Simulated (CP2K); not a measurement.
Crystal: MgO2.

```
CELL_PARAMETERS angstrom
4.82861 0.00000 0.00000
0.00000 4.82861 0.00000
0.00000 0.00000 4.82861
ATOMIC_POSITIONS crystal
Mg 0.00000 0.00000 0.00000
Mg 0.50000 0.00000 0.50000
Mg 0.50000 0.50000 0.00000
Mg 0.00000 0.50000 0.50000
O 0.58942 0.91058 0.08942
O 0.91058 0.08942 0.58942
O 0.08942 0.58942 0.91058
O 0.41058 0.41058 0.41058
O 0.58942 0.58942 0.58942
O 0.91058 0.41058 0.08942
O 0.08942 0.91058 0.41058
O 0.41058 0.08942 0.91058
```

The cell is a database's computed one.

Base run:

| Quantity | Value |
| --- | --- |
| Program | CP2K 2026.2 |
| Functional | PW91 |
| Potentials or basis | POTENTIAL_UZH Mg GTH-PBE-q10, O GTH-PBE-q6; DZVP-MOLOPT-PBE-GTH basis |
| Density cutoff | 19048 eV |
| k mesh | 4 × 4 × 4 |
| Occupations | fermi-dirac, width 0.05 eV |
| Spin | no spin polarisation |

Its results: band gap on the k mesh 3.94 eV, indirect (least direct gap 4.13 eV); pressure 9.1 GPa.

Question: After a change of settings the same cell gave: band gap on the k mesh 3.66 eV, indirect (least direct gap 3.87 eV); pressure 0.6 GPa. Which change was it?
A. functional from PW91 to vdW-DF2
B. functional from PW91 to PBEsol
C. functional from PW91 to revPBE
D. functional from PW91 to LDA

Answer: D.

LDA binds more tightly than PW91, so the same cell stands under less pressure.

Caveats: the potentials were made for another functional, which shifts forces and pressure; the basis of atomic orbitals isn't converged, which shifts pressures, moduli and gaps.

Runs at the PBE level aren't shown here.

Run times: 6 timed runs behind this (inputs of 12 atoms) took 41 s to 8.6 min of wall time each (median 62 s), on one thread of Arm Neoverse V2. For example: LDA single point, 41 s; PBEsol single point, 46 s; revPBE single point, 53 s; PW91 single point, 70 s; vdW-DF2 single point, 77 s. Launch command: `OMP_NUM_THREADS=1 cp2k.psmp -i mgo2_scf.inp -o mgo2_scf.out`. The times give a sense of scale, and aren't a controlled comparison. The hosts were shared, so the times are rough.
